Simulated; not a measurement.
# HBr (I4/mmm): G0W0 against its settings

HBr (started from an entry of an open crystallographic database) with hydrogen sites as listed, relaxed with r2SCAN+rVV10; one-shot G0W0 without spin-orbit coupling. The values are computed, spin-unpolarised, and not measurements.

Space group I4/mmm (No. 139). a = 5.083 Å, b = 5.083 Å, c = 3.338 Å, α = 90.00°, β = 90.00°, γ = 90.00°

| atom | site | symmetry | x | y | z |
| --- | --- | --- | --- | --- | --- |
| H | 2a | 4/mmm | 0.0000 | 0.0000 | 0.0000 |
| Br | 2b | 4/mmm | 0.0000 | 0.0000 | 0.5000 |

Gaps are read over the mesh points alone. G0W0 values are finite-basis, finite-mesh values.

| start | potentials | frequency model | mesh | empty bands | screening cutoff (eV) | Kohn-Sham gap (eV) | G0W0 gap (eV) | rough cost |
| --- | --- | --- | --- | --- | --- | --- | --- | --- |
| HSE06 | PAW | contour deformation | 4×4×4 | 162 | 140 | 2.16 | 3.03 | 2.3 core-minutes |
| r2SCAN | PAW | contour deformation | 4×4×4 | 162 | 140 | 1.36 | 2.58 | 80 core-seconds |
| PBE | PAW | contour deformation | 6×6×6 | 70 | 80 | 1.06 | 2.55 | 2.6 core-minutes |

Over the mesh points the HSE06 gap of 2.16 eV becomes a quasiparticle gap of 3.03 eV (Γ to M), a change of +0.87 eV. Renormalisation factors Z lie between 0.70 and 0.80.

Starting from r2SCAN (1.36 eV against HSE06's 2.16 eV) gives 2.58 eV, -0.45 eV from G0W0@HSE06 at the same screening cutoff. r2SCAN runs take a wave cutoff of 500 eV.

Hardware for the timed runs behind this: 2 threads of Arm Neoverse V1. The hosts were shared with other jobs. The program was a development build.
